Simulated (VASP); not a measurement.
# BaZrS3 (Pnma) in VASP: relaxation of cell and atoms with PBEsol

Aim: the relaxation of cell and atoms of BaZrS3 with PBEsol.

Program: VASP 6.6.1. These are calculated values, not measurements. Logs are shortened: lines on timing, memory, paths and dates and some standing lists are left out, and cuts for length are marked.

## (1) The cell of the first run

It takes space group Pnma (No. 62, orthorhombic). Conventional cell: a = 7.134 Å, b = 10.042 Å, c = 7.064 Å, α = 90.00°, β = 90.00°, γ = 90.00°. Ba (site symmetry m) has 12 S at 3.18 to 4.23 Å and 6 Zr at 4.12 to 4.39 Å within 4.4 Å. Zr (site symmetry -1) has 6 S at 2.55 to 2.56 Å within 3.4 Å. Within 3.4 Å of S (site symmetry m) lie 2 Zr at 2.55 Å and 2 Ba at 3.18 to 3.26 Å. Within 3.7 Å of S (site symmetry 1) lie 2 Zr at 2.55 to 2.56 Å and 3 Ba at 3.20 to 3.46 Å and 8 S at 3.59 to 3.63 Å.

## (2) Relaxation of cell and atoms, PBEsol

INCAR

```
PREC     = Accurate       # precision mode
ENCUT    = 500            # plane-wave cutoff, eV
EDIFF    = 1E-7           # SCF threshold, eV
ISMEAR   = -1             # smearing method
SIGMA    = 0.01           # smearing width, eV
LREAL    = False          # projectors in reciprocal space
LASPH    = True           # aspherical terms in the spheres
NELM     = 120            # most SCF steps
ALGO     = Normal         # electronic algorithm
ISIF     = 3              # what is computed and relaxed
LWAVE    = False          # write WAVECAR
LCHARG   = False          # write CHGCAR
GGA      = PS             # functional
IBRION   = 2              # ionic algorithm
NSW      = 80             # ionic steps
EDIFFG   = -0.01          # ionic threshold
GGA_COMPAT= False        
NELMIN   = 4            
KPAR     = 4
```

KPOINTS

```
Automatic mesh
0
Gamma
  4 3 4
```

POSCAR

```
BaZrS3
1.0
    7.1344888000      0.0000000000      0.0000000000
    0.0000000000     10.0418238000      0.0000000000
    0.0000000000      0.0000000000      7.0635613000
Ba Zr S
4 4 12
Direct
    0.0430272500      0.2500000000      0.0087500800
    0.4569727500      0.7500000000      0.5087500800
    0.5430272500      0.2500000000      0.4912499200
    0.9569727500      0.7500000000      0.9912499200
    0.0000000000      0.0000000000      0.5000000000
    0.5000000000      0.0000000000      0.0000000000
    0.5000000000      0.5000000000      0.0000000000
    0.0000000000      0.5000000000      0.5000000000
    0.9941581600      0.2500000000      0.5608972600
    0.5058418400      0.7500000000      0.0608972600
    0.4941581600      0.2500000000      0.9391027400
    0.0058418400      0.7500000000      0.4391027400
    0.2132557900      0.9681785700      0.7866180500
    0.2867442100      0.0318214300      0.2866180500
    0.7132557900      0.5318214300      0.7133819500
    0.7867442100      0.4681785700      0.2133819500
    0.7867442100      0.0318214300      0.2133819500
    0.7132557900      0.9681785700      0.7133819500
    0.2867442100      0.4681785700      0.2866180500
    0.2132557900      0.5318214300      0.7866180500
```

Potentials or basis: VASP PAW PBE potentials, release 64 (Ba_sv, Zr_sv, S).

Started as:

```sh
cat potpaw_PBE.64/Ba_sv/POTCAR potpaw_PBE.64/Zr_sv/POTCAR potpaw_PBE.64/S/POTCAR > POTCAR
mpirun -np 4 vasp_std > vasp.out
```

OUTCAR:

```text
PREC = Accurate
   ENCUT = 500
   EDIFF = 1E-7
   ISMEAR = -1
   LREAL = False
   LASPH = True
   NELM = 120
   ISIF = 3
   GGA = PS
   IBRION = 2
   NSW = 80
   EDIFFG = -0.01
   NELMIN = 4

 ion  position               nearest neighbor table
   1  0.043  0.250  0.009-   9 3.18  16 3.20  17 3.20  11 3.26  14 3.42  19 3.42  13 3.46  20 3.46
                             6 4.12   7 4.12   5 4.29   8 4.29
   2  0.457  0.750  0.509-  10 3.18  15 3.20  18 3.20  12 3.26  13 3.42  20 3.42  19 3.46  14 3.46
                             5 4.12   8 4.12   7 4.29   6 4.29
   3  0.543  0.250  0.491-  11 3.18  14 3.20  19 3.20   9 3.26  17 3.42  16 3.42  18 3.46  15 3.46
                             5 4.12   8 4.12   7 4.29   6 4.29
   4  0.957  0.750  0.991-  12 3.18  13 3.20  20 3.20  10 3.26  18 3.42  15 3.42  16 3.46  17 3.46
                             6 4.12   7 4.12   5 4.29   8 4.29
   5  0.000  0.000  0.500-   9 2.55  12 2.55  13 2.55  17 2.55  14 2.56  18 2.56   2 4.12   3 4.12
                             1 4.29   4 4.29
   6  0.500  0.000  0.000-  10 2.55  11 2.55  14 2.55  18 2.55  17 2.56  13 2.56   1 4.12   4 4.12
                             3 4.29   2 4.29
   7  0.500  0.500  0.000-  10 2.55  11 2.55  15 2.55  19 2.55  16 2.56  20 2.56   1 4.12   4 4.12
                             3 4.29   2 4.29
   8  0.000  0.500  0.500-   9 2.55  12 2.55  16 2.55  20 2.55  19 2.56  15 2.56   2 4.12   3 4.12
                             1 4.29   4 4.29
   9  0.994  0.250  0.561-   5 2.55   8 2.55   1 3.18   3 3.26
  10  0.506  0.750  0.061-   6 2.55   7 2.55   2 3.18   4 3.26
  11  0.494  0.250  0.939-   6 2.55   7 2.55   3 3.18   1 3.26
  12  0.006  0.750  0.439-   5 2.55   8 2.55   4 3.18   2 3.26
  13  0.213  0.968  0.787-   5 2.55   6 2.56   4 3.20   2 3.42   1 3.46
  14  0.287  0.032  0.287-   6 2.55   5 2.56   3 3.20   1 3.42   2 3.46
  15  0.713  0.532  0.713-   7 2.55   8 2.56   2 3.20   4 3.42   3 3.46
  16  0.787  0.468  0.213-   8 2.55   7 2.56   1 3.20   3 3.42   4 3.46
  17  0.787  0.032  0.213-   5 2.55   6 2.56   1 3.20   3 3.42   4 3.46
  18  0.713  0.968  0.713-   6 2.55   5 2.56   2 3.20   4 3.42   3 3.46
  19  0.287  0.468  0.287-   7 2.55   8 2.56   3 3.20   1 3.42   2 3.46
  20  0.213  0.532  0.787-   8 2.55   7 2.56   4 3.20   2 3.42   1 3.46

  LATTYP: Found a simple orthorhombic cell.
 ALAT       =     7.0635613000
 B/A-ratio  =     1.0100413229
 C/A-ratio  =     1.4216375244

  Lattice vectors:

 A1 = (   0.0000000000,   0.0000000000,   7.0635613000)
 A2 = (   7.1344888000,   0.0000000000,   0.0000000000)
 A3 = (   0.0000000000,  10.0418238000,   0.0000000000)

Analysis of symmetry for initial positions (statically):
=====================================================================
 Subroutine PRICEL returns:
 Original cell was already a primitive cell.

 Routine SETGRP: Setting up the symmetry group for a
 simple orthorhombic supercell.

 Subroutine GETGRP returns: Found  8 space group operations
 (whereof  2 operations were pure point group operations)
[... 177 lines left out ...]
   LRPA    =     F    only Hartree local field effects (RPA)
 conjugate gradient relaxation of ions
 non-spin polarized calculation
  energy-cutoff  :      500.00
  volume of cell :      506.06
 maximum number of plane-waves:     12888
 NGX is ok and might be reduce to    54
   NGX = 27   NGY = 37   NGZ = 25

--------------------------------------- Ionic step        1  -------------------------------------------

 number of electron     160.0000007 magnetization

 Free energy of the ion-electron system (eV)
  ---------------------------------------------------
  ext. energy  EPLUGINS =         0.00000000
  ---------------------------------------------------
  free energy    TOTEN  =      -134.78953247 eV

  energy without entropy =     -134.78953247  energy(sigma->0) =     -134.78953247

------------------------ aborting loop because EDIFF is reached ----------------------------------------

  FORCE on cell =-STRESS in cart. coord.  units (eV):
  Direction    XX          YY          ZZ          XY          YZ          ZX
  --------------------------------------------------------------------------------------
  -------------------------------------------------------------------------------------
  Total       -7.9039836     -8.1043345     -8.0585856      0.0000000      0.0000000      0.0000000
  in kB      -25.0240408    -25.6583523    -25.5135111      0.0000000      0.0000000      0.0000000
  external PRESSURE =     -25.3986347 kB  Pullay stress =       0.0000000 kB
[... 143 lines left out ...]
  FREE ENERGIE OF THE ION-ELECTRON SYSTEM (eV)
  ---------------------------------------------------
  free  energy   TOTEN  =      -134.9283933883 eV

  energy  without entropy=     -134.9283933883  energy(sigma->0) =     -134.92839339

[... ionic steps 4 to 13 ...]

--------------------------------------- Ionic step       14  -------------------------------------------

 number of electron     160.0000000 magnetization

------------------------ aborting loop because EDIFF is reached ----------------------------------------
[... 103 lines left out ...]
--------------------------------------- Ionic step       16  -------------------------------------------

 number of electron     160.0000000 magnetization

 Free energy of the ion-electron system (eV)
  ---------------------------------------------------
  ext. energy  EPLUGINS =         0.00000000
  ---------------------------------------------------
  free energy    TOTEN  =      -134.93812388 eV

  energy without entropy =     -134.93812388  energy(sigma->0) =     -134.93812388

 E-fermi :   4.0707     XC(G=0):  -9.7805

 val. band max:        3.8553201603   @ k =   0.0000   0.0000   0.0000
 cond. band min:       4.7749391701   @ k =   0.0000   0.0000   0.0000
 fundamental gap:      0.9196190098
 Fermi energy:         4.0706588562

 k-point     1 :       0.0000    0.0000    0.0000
  band No.  band energies     occupation
      1     -44.8219      2.00000
      2     -44.8216      2.00000
      3     -44.8214      2.00000
      4     -44.8211      2.00000
      5     -22.9341      2.00000
      6     -22.9295      2.00000
[... 1699 lines left out ...]
     91       7.0617      0.00000
     92       7.0617      0.00000
 [bands above 92 left out]

------------------------ aborting loop because EDIFF is reached ----------------------------------------

  FORCE on cell =-STRESS in cart. coord.  units (eV):
  Direction    XX          YY          ZZ          XY          YZ          ZX
  --------------------------------------------------------------------------------------
  -------------------------------------------------------------------------------------
  Total       -0.0542972     -0.1090632     -0.0012065      0.0000000      0.0000000      0.0000000
  in kB       -0.1779874     -0.3575115     -0.0039550      0.0000000      0.0000000      0.0000000
  external PRESSURE =      -0.1798180 kB  Pullay stress =       0.0000000 kB
[... 35 lines left out ...]
  FREE ENERGIE OF THE ION-ELECTRON SYSTEM (eV)
  ---------------------------------------------------
  free  energy   TOTEN  =      -134.9381238750 eV

  energy  without entropy=     -134.9381238750  energy(sigma->0) =     -134.93812388

 reached required accuracy - stopping structural energy minimisation
```

OSZICAR:

```text
N       E                     dE             d eps       ncg     rms          rms(c)
DAV:   1     0.127617291348E+04    0.12762E+04   -0.72964E+04  3472   0.147E+03
DAV:   2    -0.124577268454E+02   -0.12886E+04   -0.12430E+04  4384   0.344E+02
DAV:   3    -0.137040304858E+03   -0.12458E+03   -0.12362E+03  4536   0.990E+01
[... 175 lines left out ...]
DAV:   5    -0.134938126860E+03    0.21500E-05   -0.54402E-06  5288   0.534E-03    0.629E-03
DAV:   6    -0.134938124937E+03    0.19231E-05   -0.15887E-06  4544   0.330E-03    0.250E-03
DAV:   7    -0.134938124056E+03    0.88085E-06   -0.25535E-07  2856   0.123E-03    0.581E-04
DAV:   8    -0.134938123880E+03    0.17592E-06   -0.48007E-08  2088   0.705E-04    0.256E-04
DAV:   9    -0.134938123875E+03    0.54297E-08   -0.23178E-08  2016   0.438E-04
  16 F= -.13493812E+03 E0= -.13493812E+03  d E =-.180674E-03
```

It took 61 min on 4 MPI ranks of Intel Xeon Platinum 8488C (Sapphire Rapids), shared host; peak memory 0.99 GiB.

What came out:

```
Free energy                           : -134.9381 eV
Relaxed volume                        : 24.44 Å³/atom
Relaxed cell                          : a = 7.073 Å, b = 9.925 Å, c = 6.963 Å, α = 90.00°, β = 90.00°, γ = 90.00°
Space group after relaxing (to 0.1 Å) : Pnma (No. 62)
Energy gained by relaxing             : 7.4 meV/atom
Ionic steps                           : 16
Pressure after relaxing               : 0.0 GPa
Largest force after relaxing          : 0.010 eV/Å
Band gap on the k mesh                : 0.92 eV
```

Forces on the atoms (eV/Å):
```
Ba   0.004  0.000  0.009
Ba  -0.004  0.000  0.009
Ba   0.004  0.000 -0.009
Ba  -0.004  0.000 -0.009
Zr   0.000  0.000  0.000
Zr   0.000  0.000  0.000
Zr   0.000  0.000  0.000
Zr   0.000  0.000  0.000
S   -0.005  0.000 -0.008
S    0.005  0.000 -0.008
S   -0.005  0.000  0.008
S    0.005  0.000  0.008
S   -0.003  0.005  0.007
S    0.003 -0.005  0.007
S   -0.003 -0.005 -0.007
S    0.003  0.005 -0.007
S    0.003 -0.005 -0.007
S   -0.003  0.005 -0.007
S    0.003  0.005  0.007
S   -0.003 -0.005  0.007
```

The path:
```
step  energy change (eV)  largest force (eV/Å)  pressure (GPa)  volume (Å³)
   1              0.0000                0.0761           -2.54       506.06
   2             -0.0637                0.0668            2.07       477.24
   3             -0.1389                0.0479           -0.01       489.14
   4             -0.1388                0.0473            0.05       488.80
   5             -0.1397                0.0446            0.05       488.77
   6             -0.1419                0.0363            0.06       488.66
   7             -0.1448                0.0235            0.07       488.45
   8             -0.1439                0.0464            0.09       488.02
   9             -0.1455                0.0299            0.07       488.28
  10             -0.1465                0.0243            0.03       488.54
  11             -0.1477                0.0137           -0.10       489.27
  12             -0.1480                0.0138           -0.02       488.76
  13             -0.1481                0.0142            0.02       488.49
  14             -0.1482                0.0136            0.02       488.50
  15             -0.1484                0.0132            0.02       488.52
  16             -0.1486                0.0098           -0.02       488.76
```

Final structure:
```cif
data_structure
_symmetry_space_group_name_H-M 'P 1'
_symmetry_Int_Tables_number 1
_cell_length_a 7.0730
_cell_length_b 9.9249
_cell_length_c 6.9626
_cell_angle_alpha 90.000
_cell_angle_beta 90.000
_cell_angle_gamma 90.000
_cell_volume 488.76
loop_
_atom_site_label
_atom_site_type_symbol
_atom_site_fract_x
_atom_site_fract_y
_atom_site_fract_z
_atom_site_occupancy
Ba1 Ba 0.04985 0.25000 0.01075 1
Ba2 Ba 0.45015 0.75000 0.51075 1
Ba3 Ba 0.54985 0.25000 0.48925 1
Ba4 Ba 0.95015 0.75000 0.98925 1
Zr1 Zr 0.00000 0.00000 0.50000 1
Zr2 Zr 0.50000 0.00000 0.00000 1
Zr3 Zr 0.50000 0.50000 0.00000 1
Zr4 Zr 0.00000 0.50000 0.50000 1
S1 S 0.99547 0.25000 0.56393 1
S2 S 0.50453 0.75000 0.06393 1
S3 S 0.49547 0.25000 0.93607 1
S4 S 0.00453 0.75000 0.43607 1
S5 S 0.21139 0.96625 0.78863 1
S6 S 0.28861 0.03375 0.28863 1
S7 S 0.71139 0.53375 0.71137 1
S8 S 0.78861 0.46625 0.21137 1
S9 S 0.78861 0.03375 0.21137 1
S10 S 0.71139 0.96625 0.71137 1
S11 S 0.28861 0.46625 0.28863 1
S12 S 0.21139 0.53375 0.78863 1
```

Levels at points of the mesh, in eV from the valence-band top:
```tsv
k point	band 76	band 77	band 78	band 79	band 80	band 81	band 82	band 83	band 84	band 85
(0.00, 0.00, 0.00)	-0.29	-0.18	-0.05	-0.02	0.00	0.92	1.03	1.08	1.22	2.48
(0.50, 0.00, 0.00)	-0.60	-0.58	-0.58	-0.25	-0.25	2.01	2.01	2.16	2.16	2.44
(0.00, 0.00, 0.50)	-0.61	-0.52	-0.52	-0.33	-0.33	2.06	2.06	2.17	2.17	2.31
(0.50, 0.00, 0.50)	-0.44	-0.37	-0.37	-0.08	-0.08	1.06	1.06	2.52	2.52	2.56
```

Caveat: the PAW data sets were made with another functional, which shifts forces and pressure a little; spin-orbit coupling is left out, which moves the levels of the heavy elements; an odd mesh through Γ misses points on the zone boundary, where band edges can lie.
